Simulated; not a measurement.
LaNi2Sn2: tuning lower state search

LaNi2Sn2:

```
La Sn Ni
1.0
    -2.23050    2.23050    5.09500
     2.23050   -2.23050    5.09500
     2.23050    2.23050   -5.09500
La Sn Ni
1 2 2
Direct
  0.01267 0.99551 0.00925
  0.61777 0.62030 0.99293
  0.37472 0.37559 0.00135
  0.24587 0.74213 0.49195
  0.74891 0.26222 0.50501
```

The cell isn't the ideal one: atoms moved at random, drawn with an rms of 0.05 Å.

| Quantity | Value |
| --- | --- |
| Program | unnamed code |
| Task | tuning run |
| Functional | PBE |
| Potentials or basis | built-in PAW |
| Cutoff | 420 eV (not typed: the program's choice for these potentials) |
| k mesh | 5 × 5 × 6 |
| Occupations | fermi-dirac, width 0.05 eV |
| Spin | collinear spin, ferromagnetic start |
| Starting moments | [0.0, 0.0, 0.0, 1.0, 1.0] μB |

These are the settings of the first run; the series varies lower state search, with any setting tied to it.

Hardware: 32 threads of Arm Neoverse N1.

| lower state search | energy less the last converged row (meV/atom) | SCF cycles | wall time (s) | peak memory (GiB) |
| --- | --- | --- | --- | --- |
| off | 0.00 | 20 | 11 | 1.5 |
| light | 0.00 | 17 | 9.6 | 1.6 |
| standard | 0.00 | 42 | 20 | 1.6 |
| full | 0.00 | 57 | 52 | 1.8 |

Fastest here: light (9.6 s), level within noise with off; slowest of those that converged: full (52 s). These are single runs, one after another on one machine, so differences under about a fifth mean little.

Caveat: the starting moments weren't kept. The run has no spin-orbit coupling, so splittings on La are missing.
